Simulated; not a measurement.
# W2C (010): surface energy and levels, part 2 of 2

The task, for W2C: cut the (010) surface, relax it and get its surface energy and levels.

DFT PBEsol, scalar-relativistic, plane waves, PAW.

## (5) Relaxing the (010) slab

The input, input.yaml:

```yaml
crystal:
  lattice:
    - [4.7111849085, 0.0, 0.0]
    - [0.0, 5.184367261, 0.0]
    - [0.0, 0.0, 27.096303725]
  atoms:
    - { symbol: C, position: [0.5, 0.75, 0.2767905201] }
    - { symbol: W, position: [0.7557271496, 0.080885172, 0.2771670346] }
    - { symbol: W, position: [0.2442728504, 0.419114828, 0.2771670346] }
    - { symbol: W, position: [0.2557271496, 0.919114828, 0.3336721576] }
    - { symbol: W, position: [0.7442728504, 0.580885172, 0.3336721576] }
    - { symbol: C, position: [0.0, 0.25, 0.3340486721] }
    - { symbol: C, position: [0.0, 0.75, 0.3883011314] }
    - { symbol: W, position: [0.2557271496, 0.419114828, 0.3886776459] }
    - { symbol: W, position: [0.7442728504, 0.080885172, 0.3886776459] }
    - { symbol: W, position: [0.7557271496, 0.580885172, 0.4451827689] }
    - { symbol: W, position: [0.2442728504, 0.919114828, 0.4451827689] }
    - { symbol: C, position: [0.5, 0.25, 0.4455592834] }
    - { symbol: C, position: [0.5, 0.75, 0.4998117428] }
    - { symbol: W, position: [0.7557271496, 0.080885172, 0.5001882572] }
    - { symbol: W, position: [0.2442728504, 0.419114828, 0.5001882572] }
    - { symbol: W, position: [0.2557271496, 0.919114828, 0.5566933802] }
    - { symbol: W, position: [0.7442728504, 0.580885172, 0.5566933802] }
    - { symbol: C, position: [0.0, 0.25, 0.5570698947] }
    - { symbol: C, position: [0.0, 0.75, 0.6113223541] }
    - { symbol: W, position: [0.2557271496, 0.419114828, 0.6116988686] }
    - { symbol: W, position: [0.7442728504, 0.080885172, 0.6116988686] }
    - { symbol: W, position: [0.7557271496, 0.580885172, 0.6682039916] }
    - { symbol: W, position: [0.2442728504, 0.919114828, 0.6682039916] }
    - { symbol: C, position: [0.5, 0.25, 0.6685805061] }
    - { symbol: C, position: [0.5, 0.75, 0.7228329654] }
    - { symbol: W, position: [0.7557271496, 0.080885172, 0.7232094799] }
    - { symbol: W, position: [0.2442728504, 0.419114828, 0.7232094799] }
basis:
  ecutwfc: 420
kpoints:
  mp_grid: { grid: [8, 7, 1] }
hamiltonian:
  xc: pbesol
scf:
  occupations: { method: gaussian, width: 0.1 }
output:
  forces: true
  eigenvalues: true
  write_density: true
  write_potential: true
  elf: true
  volumetric_format: npy
relax:
  adjacent_minimum: "off"
  f_tol: 0.02
  max_steps: 60
efield:
  axis: 3
  dipole_correction: true
```

Launch:

```bash
$ dft run input.yaml --threads 4 --pin off --max-ram 10240MiB --backend cpu --events-out ev --progress --plain --runs-dir out
```

The log of the run:

```text
Warning: RAYON_NUM_THREADS=4 ignored (pool sized by the plan → 4); use --threads N
[... 7 set-up lines as earlier in the session ...]
Crystal: 27 atoms, lattice volume = 661.814 Å³
Basis set: ecut = 420 eV, 12909 PW (Γ), exchange–correlation on 64×72×384 points (8 copies of the dense FFT grid, shifted against one another)
Bands: 173, of which v1, the nominal top of the filled ones, is band 144 counted from 1 (143 counted from 0)
[... 2 set-up lines as earlier in the session ...]
k-points: 29 of 56
[... 10 set-up lines as earlier in the session ...]
SCF iter   1: F=—  HF=-186827.879175 eV  |F-HF|=—  |Δ(HF+E_count)|=         —  Δρ=6.32e-3  dr2=6.39e-1  ethr=1.77e-3  p=-0.010 e·Å  D=-2.84e-3 V/Å  ΔV_dip=0.08 eV  dr2_dipole=1.73e-1  V_vac-E_F(+/−)=4.63/4.55 eV  ⟨swp⟩=9.1  Hψ=24854  notcnv=0
efield: sawtooth ramp at fractional position 0.9500 (placed from the atoms, in the widest stretch of the axis that holds none; the zero of the levels goes with the place), width 0.1000; the density the first Hamiltonian is built on has a dipole p = -0.010 e·Å; the dipole correction subtracts the counter field D = -2.84e-3 V/Å, which shifts the + side's vacuum level by +0.08 eV against the − side's; the planar-averaged density in the ramp window peaks in size at 1.8e-5 e/Å³
preconditioner: auto → LDOS  [metal: Δε(μ)=0.005 eV  Ē_g=6.432 eV  σ=0.100 eV  W_gap=0.03  n_scr=140 (ndim 8)  ℏωp=17.3 eV  f_vac=0.432  D(μ)=19.60/eV (n_scr^D=138)  β→1.0]
SCF iter   2: F=—  HF=-186827.847352 eV  |F-HF|=—  |Δ(HF+E_count)|=   3.18e-2  Δρ=2.61e-3  dr2=5.61e-2  ethr=2.22e-4  p=-0.009 e·Å  D=-2.54e-3 V/Å  ΔV_dip=0.07 eV  dr2_dipole=6.63e-3  V_vac-E_F(+/−)=4.60/4.53 eV  ⟨swp⟩=2.0  Hψ=8097  notcnv=0  defer=166
SCF iter   3: F=—  HF=-186827.839398 eV  |F-HF|=—  |Δ(HF+E_count)|=   7.95e-3  Δρ=8.91e-4  dr2=1.10e-2  ethr=1.95e-5  p=-0.005 e·Å  D=-1.24e-3 V/Å  ΔV_dip=0.03 eV  dr2_dipole=8.68e-4  V_vac-E_F(+/−)=4.58/4.55 eV  ⟨swp⟩=3.5  Hψ=10418  notcnv=0  defer=166
SCF iter   4: F=—  HF=-186827.837303 eV  |F-HF|=—  |Δ(HF+E_count)|=   2.10e-3  Δρ=2.22e-4  dr2=6.54e-4  ethr=3.83e-6  p=-0.004 e·Å  D=-1.17e-3 V/Å  ΔV_dip=0.03 eV  dr2_dipole=2.40e-4  V_vac-E_F(+/−)=4.58/4.55 eV  ⟨swp⟩=2.1  Hψ=6768  notcnv=0  defer=166
SCF iter   5: F=—  HF=-186827.838280 eV  |F-HF|=—  |Δ(HF+E_count)|=   9.78e-4  Δρ=9.58e-5  dr2=1.44e-4  ethr=2.27e-7  p=-0.003 e·Å  D=-8.95e-4 V/Å  ΔV_dip=0.02 eV  dr2_dipole=2.25e-5  V_vac-E_F(+/−)=4.58/4.55 eV  ⟨swp⟩=3.2  Hψ=8316  notcnv=0  defer=53
iter 6 did not close the SCF: its close was put off until two iterations running show no level that it waits for move by more than its bar (scf_convergence_deferred on its scf_iter line)
SCF iter   6: F=-186827.838285 eV  HF=-186827.838285 eV  |F-HF|=6.91e-7  |Δ(HF+E_count)|=   4.23e-6  Δρ=2.28e-5  dr2=6.16e-6  ethr=3.47e-9  p=-0.003 e·Å  D=-8.21e-4 V/Å  ΔV_dip=0.02 eV  dr2_dipole=4.05e-8  V_vac-E_F(+/−)=4.58/4.56 eV  ⟨swp⟩=22.8  Hψ=59238  notcnv=0
SCF iter   7: F=-186827.838288 eV  HF=-186827.838287 eV  |F-HF|=6.02e-7  |Δ(HF+E_count)|=   2.34e-6  Δρ=8.42e-6  dr2=9.32e-7  ethr=2.14e-9  p=-0.003 e·Å  D=-7.97e-4 V/Å  ΔV_dip=0.02 eV  dr2_dipole=2.07e-8  V_vac-E_F(+/−)=4.58/4.56 eV  ⟨swp⟩=12.9  Hψ=47556  notcnv=0
SCF 1 converged in 7 iterations: F = -186827.838288 eV  dr2 = 9.32e-7
relax step   1: F+E_penalty+E_count = -186827.83828754 eV  Δ(F+E_penalty+E_count) = +0.000e0 eV  max|allowed force component| = 2.498e0 eV/Å  Δτ_max = 0.0000 Å  (7 SCF iters, dr2 threshold 1.00e-5 eV, accepted)
[... from here on, the SCF cycles and remarks between the steps are left out ...]
relax step   2: F+E_penalty+E_count = -186829.43299921 eV  Δ(F+E_penalty+E_count) = -1.595e0 eV  max|allowed force component| = 9.872e-1 eV/Å  Δτ_max = 0.1990 Å  (6 SCF iters, dr2 threshold 1.00e-4 eV, accepted)
relax step   3: F+E_penalty+E_count = -186829.63630487 eV  Δ(F+E_penalty+E_count) = -2.033e-1 eV  max|allowed force component| = 1.019e0 eV/Å  Δτ_max = 0.1544 Å  (6 SCF iters, dr2 threshold 6.09e-5 eV, accepted)
relax step   4: F+E_penalty+E_count = -186829.43981563 eV  Δ(F+E_penalty+E_count) = +1.965e-1 eV  max|allowed force component| = 1.454e0 eV/Å  Δτ_max = 0.1213 Å  (6 SCF iters, dr2 threshold 1.00e-4 eV, rejected (line search))
relax step   5: F+E_penalty+E_count = -186829.78401345 eV  Δ(F+E_penalty+E_count) = -1.477e-1 eV  max|allowed force component| = 1.992e-1 eV/Å  Δτ_max = 0.0591 Å  (9 SCF iters, accepted)
relax step   6: F+E_penalty+E_count = -186829.79203192 eV  Δ(F+E_penalty+E_count) = -8.018e-3 eV  max|allowed force component| = 8.000e-2 eV/Å  Δτ_max = 0.0335 Å  (6 SCF iters, dr2 threshold 2.48e-6 eV, accepted)
relax step   7: F+E_penalty+E_count = -186829.79374204 eV  Δ(F+E_penalty+E_count) = -1.710e-3 eV  max|allowed force component| = 2.963e-2 eV/Å  Δτ_max = 0.0136 Å  (7 SCF iters, accepted)
relax step   8: F+E_penalty+E_count = -186829.79417651 eV  Δ(F+E_penalty+E_count) = -4.345e-4 eV  max|allowed force component| = 7.896e-3 eV/Å  Δτ_max = 0.0038 Å  (5 SCF iters, accepted)
WARN: The output density's exchange-correlation potential varies sharply where the density is thin. Do not read a vacuum level from v_tot or v_xc, or from such a field of the output density. On a cell that repeats whose density bears no net charge and no dipole along the vacuum's axis use v_es (v_loc + v_h of the components); under efield.dipole_correction with no amplitude use v_es + v_field, which holds any external_charges[].barrier, or the levels of the report's work_function block, which leave it out; under a non-zero efield.amplitude the vacuum is tilted and has no level; on a cell that repeats and bears such a dipole with no correction it is tilted too, and efield.dipole_correction with no amplitude gives each side of its ramp a level where efield: is served; in a cell that repeats whose density bears a net charge (total_charge, or a fill off its count) it is curved and has none; of a slab under crystal.periodic whose density bears no net charge use v_es, which has a level on each side, short of where the two are joined; of another it falls or rises all the way out and has none; of a slab beside external_charges read slab_vacuum_level instead, which it has where they leave it neutral. The grid or the basis barely resolves most such structure, and the values can differ between equally converged runs; as a rule a tighter scf.convergence.dr2_threshold does not remove it. Where the density itself ripples (under the LDA too) a higher basis.ecutwfc lessens it. The files hold the spikes' plane waves up to the density's cutoff. Files: v_tot_of_output_density and the like, and their columns of v_z.tsv (output.write_potential); v_xc_of_output_density and the like, and their columns of v_comp_z.tsv (output.write_potential_components). Measured: with its Gaussian average of σ = 0.25 Å subtracted twice, the exchange-correlation potential is over 0.1 eV at 760 of the grid points where the equally averaged density (valence and model cores) is under 1e-3 e/Å³, and 0.545 eV at the most among them, at an averaged density of 4.9e-8 e/Å³. The input density's (outcome.potential() and, of a run that writes arrays, v_tot and v_xc) is over 0.1 eV, so measured, at 147 points of its own thin density, 0.145 eV at the most. See output.write_potential in the manual, Limitations
SCF converged after 5 iterations
Free energy (F): -186829.794177 eV
Harris-Foulkes:  -186829.794176 eV  (|F-HF|=1.53e-8)
Internal energy: -186829.714055 eV  (E = F + TS)
E sigma→0 (E₀):  -186829.754116 eV
Entropy (-TS):   -0.080122 eV (-2.967 meV/atom)
Fermi energy:    8.622159 eV
Dipole field:    D = 0.009844 V/Å  (p = 0.036004 e·Å, saw-weighted, corrected)
Work function:   Φ+ = 4.4245 eV   Φ− = 4.6913 eV
Levels:          The Fermi level and band energies are counted from a zero that moves with the ramp; work functions are not
--- Per-component energies (eV) ---
  E_band       = -5075.776097
  E_kinetic    = 8934.050718
  E_local      = -365381.600409  (includes V_loc(G=0)·N_el)
  E_nonlocal   = 298.985296
  E_hartree    = 179129.164614
  E_xc         = -5207.917301
  E_vxc        = -4835.063412  (∫ρ·V_xc dr)
  E_paw        = -152707.317389  (= ΣΔE_a)
  E_vpaw       = -2350.482175  (= ΣTr[D̂ρ^β])
  E_aug_tail   = -0.001098  (compensation charges beyond the density's cutoff)
  E_efield     = 0.000177  (sawtooth field / dipole correction)
  E_vefield    = -0.039616  (∫n·V_field dr)
  E_ewald      = 148100.739173
  E_core_change = 4.182164  (= ΣΔE_core)
  E_smearing   = -0.080122  (= −TS)
  E_closure    = -0.000000  (closes the sum)
  Σ components = -186829.794177   (vs F -186829.794177, Δ=0.00e0)
--- Forces (eV/Å), atoms counted from 1 ---
  atom   1  C      0.00000000     0.00000000    -0.00018025
  atom   2  W     -0.00074074     0.00198284     0.00148447
  atom   3  W      0.00074074    -0.00198284     0.00148447
  atom   4  W     -0.00015771     0.00211840     0.00098951
  atom   5  W      0.00015771    -0.00211840     0.00098951
  atom   6  C      0.00000000     0.00000000    -0.00410824
  atom   7  C      0.00000000     0.00000000    -0.00121723
  atom   8  W     -0.00131919     0.00350283    -0.00035133
  atom   9  W      0.00131919    -0.00350283    -0.00035133
  atom  10  W     -0.00270682     0.00083983     0.00087093
  atom  11  W      0.00270682    -0.00083983     0.00087093
  atom  12  C      0.00000000     0.00000000    -0.00057931
  atom  13  C      0.00000000     0.00000000    -0.00063008
  atom  14  W      0.00348561    -0.00340891    -0.00228389
  atom  15  W     -0.00348561     0.00340891    -0.00228389
  atom  16  W     -0.00700603     0.00789606    -0.00133170
  atom  17  W      0.00700603    -0.00789606    -0.00133170
  atom  18  C      0.00000000     0.00000000     0.00253996
  atom  19  C      0.00000000     0.00000000    -0.00508100
  atom  20  W      0.00294372     0.00651207     0.00029703
  atom  21  W     -0.00294372    -0.00651207     0.00029703
  atom  22  W     -0.00370838     0.00290164     0.00223472
  atom  23  W      0.00370838    -0.00290164     0.00223472
  atom  24  C      0.00000000     0.00000000     0.00291821
  atom  25  C      0.00000000     0.00000000     0.00233051
  atom  26  W      0.00099393     0.00076299     0.00008078
  atom  27  W     -0.00099393    -0.00076299     0.00008078
  max |Σ_I F_I| component: 2.64e-5 eV/Å
--- Band table (eV; the first three rows and the last of 29) ---
  k-point 0: bands = ["-65.8244", "-65.8117", "-65.7763", "-65.7716", "-65.7621", "-65.7430", "-65.7331", "-65.7267", "-65.7215", "-65.7163", "-65.6693", "-65.6504", "-65.5639", "-65.5242", "-65.3642", "-65.3257", "-65.3255", "-65.3064", "-30.7045", "-30.6151", "-30.5419", "-30.4421", "-30.3775", "-30.3645", "-30.3484", "-30.3107", "-30.3063", "-30.2772", "-30.2737", "-30.2342", "-30.2285", "-30.2149", "-30.1978", "-30.1816", "-30.1732", "-30.1446", "-30.0930", "-30.0856", "-30.0718", "-30.0636", "-30.0500", "-30.0232", "-30.0150", "-30.0070", "-29.9966", "-29.9527", "-29.9232", "-29.9154", "-29.8974", "-29.8903", "-29.8472", "-29.8403", "-29.8241", "-29.8173", "-29.8144", "-29.7767", "-29.7738", "-29.7081", "-29.7070", "-29.6925", "-29.6852", "-29.6476", "-29.6274", "-29.6039", "-29.5858", "-29.5412", "-29.4572", "-29.4438", "-29.3822", "-29.3047", "-29.1977", "-29.1260", "-5.9852", "-5.3572", "-4.6069", "-4.0114", "-3.7812", "-3.5112", "-3.3150", "-2.4484", "-1.9918", "0.2825", "0.3791", "1.0477", "1.0551", "1.1906", "1.3103", "1.8191", "1.9251", "1.9433", "2.0962", "2.3835", "2.4147", "2.4934", "2.6573", "2.8254", "2.9691", "3.0619", "3.2500", "3.2530", "3.5385", "3.5662", "3.6387", "3.7470", "3.8398", "4.0933", "4.2962", "4.3659", "4.3888", "4.4675", "4.6273", "4.6989", "4.8490", "4.8712", "5.0532", "5.0725", "5.1943", "5.2765", "5.3625", "5.4746", "5.5166", "5.6212", "5.7719", "5.8593", "5.8609", "6.0403", "6.2585", "6.4255", "6.5624", "6.8040", "6.8984", "6.9739", "7.1027", "7.1878", "7.3998", "7.4776", "7.5290", "7.7425", "7.8887", "7.9410", "7.9731", "8.1208", "8.1216", "8.2160", "8.4553", "8.6646", "8.9338", "8.9360", "9.0625", "9.1154", "9.3768", "9.4585", "9.6392", "9.7192", "9.7901", "9.9309", "9.9985", "10.1942", "10.3432", "10.3542", "10.5084", "10.5163", "10.5605", "10.8302", "10.9093", "11.0415", "11.1899", "11.2790", "11.4007", "11.4954", "11.5724", "11.7090", "11.9269"]
[... 3 lines left out ...]
--- Relaxed structure (8 steps of the walk, 7 accepted, 0 SCFs on fresh bases) ---
  F+E_penalty+E_count = -186829.79417651 eV   max|allowed force component| = 7.896e-3 eV/Å
  atoms:
    - { symbol: C, position: [0.5, 0.75, 0.27287151807333676] }
    - { symbol: W, position: [0.7033247173268162, 0.0828466970543081, 0.2827403573467399] }
    - { symbol: W, position: [0.2966752826731839, 0.41715330294569203, 0.2827403573467399] }
    - { symbol: W, position: [0.25753739656918406, 0.9210977785132202, 0.3347366488251993] }
    - { symbol: W, position: [0.7424626034308159, 0.5789022214867798, 0.3347366488251993] }
    - { symbol: C, position: [0.0, 0.25, 0.3314034660779777] }
    - { symbol: C, position: [0.0, 0.75, 0.38885653513397844] }
    - { symbol: W, position: [0.25386684147140565, 0.41802230410831864, 0.3885180947644] }
    - { symbol: W, position: [0.7461331585285943, 0.08197769589168134, 0.3885180947644] }
    - { symbol: W, position: [0.7557217194293916, 0.5804890544408814, 0.44507802658558004] }
    - { symbol: W, position: [0.24427828057060832, 0.9195109455591186, 0.44507802658558004] }
    - { symbol: C, position: [0.5, 0.25, 0.44542898002513187] }
    - { symbol: C, position: [0.5, 0.75, 0.49966447531813957] }
    - { symbol: W, position: [0.7556685571265758, 0.08082228557078408, 0.5006078879631938] }
    - { symbol: W, position: [0.2443314428734243, 0.41917771442921586, 0.5006078879631938] }
    - { symbol: W, position: [0.25412074378832206, 0.9152931120358899, 0.5564857260907671] }
    - { symbol: W, position: [0.7458792562116782, 0.5847068879641101, 0.5564857260907671] }
    - { symbol: C, position: [0.0, 0.25, 0.557291821126038] }
    - { symbol: C, position: [0.0, 0.75, 0.6125205182648972] }
    - { symbol: W, position: [0.2615763109376247, 0.41441026317912727, 0.6112286071962956] }
    - { symbol: W, position: [0.7384236890623753, 0.08558973682087276, 0.6112286071962956] }
    - { symbol: W, position: [0.7672495190904479, 0.5787087002780675, 0.6705280495675934] }
    - { symbol: W, position: [0.232750480909552, 0.9212912997219324, 0.6705280495675934] }
    - { symbol: C, position: [0.5, 0.25, 0.6696791730578749] }
    - { symbol: C, position: [0.5, 0.75, 0.7264845268464749] }
    - { symbol: W, position: [0.7660084435814969, 0.054711159713658766, 0.7148282142483067] }
    - { symbol: W, position: [0.23399155641850303, 0.4452888402863413, 0.7148282142483067] }
```

Wall time 22 min (4 threads of Intel Xeon at 2.70GHz, shared host); peak memory 3.8 GiB.

Step by step:

| step | E - E(step 1) (eV/cell) | largest force component (eV/Å) |
| --- | --- | --- |
| 1 | 0.0000 | 2.4981 |
| 2 | -1.5947 | 0.9872 |
| 3 | -1.7980 | 1.0188 |
| 4 | -1.6015 | 1.4541 |
| 5 | -1.9457 | 0.1992 |
| 6 | -1.9537 | 0.0800 |
| 7 | -1.9555 | 0.0296 |
| 8 | -1.9559 | 0.0079 |

Step 1 is the start. Step 4 was tried and not accepted.

Read from this run: work function 4.42 eV (top face), 4.69 eV (bottom face); dipole along +c 0.036 e·Å per cell.

Plane-averaged electrostatic potential energy of an electron across the slab, counted from the Fermi level:

z (Å), V (eV) and a bar:
```
     1.41       4.69 ##############################
     1.98       4.69 ##############################
     2.54       4.69 ##############################
     2.82       4.69 ##############################
     3.39       4.69 ##############################
     3.95       4.69 ##############################
     4.52       4.67 ##############################
     4.80       4.65 ##############################
     5.36       4.52 ##############################
     5.93       4.00 #############################
     6.49       1.83 ##########################
     6.77      -1.30 #####################
     7.34     -12.68 #####
     7.90     -13.03 #####
     8.47     -11.58 #######
     8.75     -14.51 ###
     9.31     -14.36 ###
     9.88     -10.59 ########
    10.44     -15.90 #
    10.73     -15.04 ##
    11.29      -9.29 ##########
    11.85     -14.92 ##
    12.42     -13.29 ####
    12.70     -10.14 #########
    13.27     -14.13 ###
    13.83     -14.21 ###
    14.39      -9.63 ##########
    14.68     -12.44 ######
    15.24     -15.49 #
    15.81     -10.10 #########
    16.37     -15.02 ##
    16.65     -15.76 #
    17.22      -8.87 ###########
    17.78     -12.54 #####
    18.35     -16.36 
    18.63     -14.94 ##
    19.19     -14.56 ###
    19.76     -11.98 ######
    20.32      -0.61 ######################
    20.60       2.03 ##########################
    21.17       3.85 #############################
    21.73       4.28 #############################
    22.30       4.39 ##############################
    22.58       4.41 ##############################
    23.14       4.42 ##############################
    23.71       4.42 ##############################
    24.27       4.42 ##############################
    24.56       4.42 ##############################
    25.12       4.42 ##############################
    25.69       4.42 ##############################
```

Density in a lattice plane of the grid's cell (edges 4.71 and 5.18 Å, at 0.331 of the third edge), which holds W and C.

Ten even steps from '0' (0.20 e/Å³) to '9' (5.23 e/Å³):
```
0026999984100000000000
0036998984100000000000
0025899962000000000000
0002456421000000000000
0000111100000001111000
0000000000000124654200
0000000000000269998520
0000000000001489899630
0000000000001489999620
0000000000000258997410
0000000000000124553210
1100000000000001111111
2211000000000000000112
3221000000000000000123
3321000000000000000123
3321000000000000000122
2211000000000000000112
1111111100000000000001
0012355421000000000000
0014799852000000000000
```
Columns run along the first of these edges and rows up along the second, over one cell in 22 and 20 even steps from the bottom left corner. Atoms in the plane (fractional): W at (0.26, 0.92), W at (0.74, 0.58), C at (0.00, 0.25).

ELF in the same plane.

Ten even steps from '0' (0.02) to '9' (0.74):
```
2269732697335665544333
2269722697324565544443
3258977996224544333444
4335789863234322222344
4432344422333224443234
4443222223432368987533
3444333445422699779852
2344445565423796227962
2333445566533796237962
2333345567643599889742
6664445566643357886434
9987544556653223333478
9999754444444322235899
2489864333343333468985
0279975333333333579972
2589864333343333468984
9998532223444444457999
9874333322356655445789
6434688753346665544466
2247988995346765543333
```
Columns run along the first of these edges and rows up along the second, over one cell in 22 and 20 even steps from the bottom left corner. Atoms in the plane (fractional): W at (0.26, 0.92), W at (0.74, 0.58), C at (0.00, 0.25).

Both are smooth fields of the valence electrons: close to the nuclei they are not physical.

Maxima of ELF outside the ion cores: 0.87 beside C, off the lines to its neighbours, 0.8 Å from C; 0.77 in the shell around C, 0.7 Å from C; 0.74 outside the outer layer, 1.8 Å from W.

## (6) Surface energy and levels of (010)

γ = (E_slab − N E_bulk) / (2A); here N = 27 and A = 24.42 Å².

|  | as cut | relaxed |
| --- | --- | --- |
| surface energy, mean of both faces | 4.30 J/m² | 3.66 J/m² |
| work function | 4.58 eV (top face), 4.56 eV (bottom face) | 4.42 eV (top face), 4.69 eV (bottom face) |
| dipole along +c (e·Å/cell) | -0.003 | 0.036 |

Spacings of the planes, from the bottom up:

```csv
plane,atoms,"spacing to the next, as cut (Å)",relaxed (Å),change (%),rumpling (Å)
1,W2C,1.538,1.468,-4.5,0.267
2,W2C,1.484,1.490,+0.5,0.090
3,W2C,1.538,1.533,-0.3,0.009
4,W2C,1.484,1.493,+0.6,0.010
5,W2C,1.538,1.530,-0.5,0.026
6,W2C,1.484,1.488,+0.3,0.022
7,W2C,1.538,1.587,+3.2,0.035
8,W2C,1.484,1.313,-11.5,0.023
9,W2C,,,,0.316
```

## (7) Outcome

What follows sums up all 2 parts.

| quantity | value |
| --- | --- |
| surface energy, (010), cut with W2C on top | 3.66 J/m² |
| work function, (010), cut with W2C on top | 4.42 eV (top face), 4.69 eV (bottom face) |

On (010) the top spacing contracts by 11.5 %, and relaxation gains 0.645 J/m² a face. The top plane rumples by 0.32 Å. The runs treat W without spin-orbit coupling.
